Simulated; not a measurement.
The system is LaCu2.

```
CELL_PARAMETERS angstrom
4.34500 0.00000 0.00000
-2.17250 3.76288 0.00000
0.00000 0.00000 3.81900
ATOMIC_POSITIONS crystal
La 0.00000 0.00000 0.00000
Cu 0.66667 0.33333 0.50000
Cu 0.33333 0.66667 0.50000
```

| Property | Result |
| --- | --- |
| Program | unnamed code |
| Task | relaxation of cell and atoms |
| Functional | PBEsol |
| Dispersion | D3(BJ) |
| Potentials or basis | built-in PAW |
| Cutoff | 420 eV (not typed: the program's choice for these potentials) |
| k mesh | 7 × 7 × 7 |
| Occupations | fermi-dirac, width 0.05 eV |
| Spin | no spin polarisation |

At the start: volume 20.81 Å³/atom.

**Question.** How do energy, volume and symmetry change on relaxing?

**Answer.** It ends after 3 steps and the volume is 18.70 Å³/atom (-10.2 %); space group P6/mmm (No. 191, to 0.05 Å).

The path:
```csv
step,energy change (eV),largest force (eV/Å),volume (Å³)
1,0.0000,0.0000,62.44
2,-0.1511,0.0000,56.09
3,-0.1494,0.0000,56.09
```

Final structure:
```xyz
3
Lattice="4.2222 0.0000 0.0000 -2.1111 3.6565 0.0000 0.0000 0.0000 3.6328" Properties=species:S:1:pos:R:3 pbc="T T T"
La    0.0000    0.0000    0.0000
Cu    2.1111    1.2188    1.8164
Cu    0.0000    2.4377    1.8164
```

Caveat: the plane-wave basis is chosen anew once the cell has moved, so the energies of steps on either side of that aren't comparable; pairwise dispersion overbinds metals, which lowers pressure and volume; the PAW data sets come from PBE, with cores solved anew for the run's functional, which leaves a small shift of forces and pressure.

Timing: the PBEsol+D3(BJ) cell relaxation behind this (3 atoms in its input) took 8.4 s on 2 threads of Arm Neoverse V1, with a peak memory of 0.39 GiB. Command: `dft run input.yaml --threads 2 --pin off --max-ram 5632MiB --backend cpu --events-out ev --progress --plain --runs-dir out`. The host was shared, and the program was a development build.
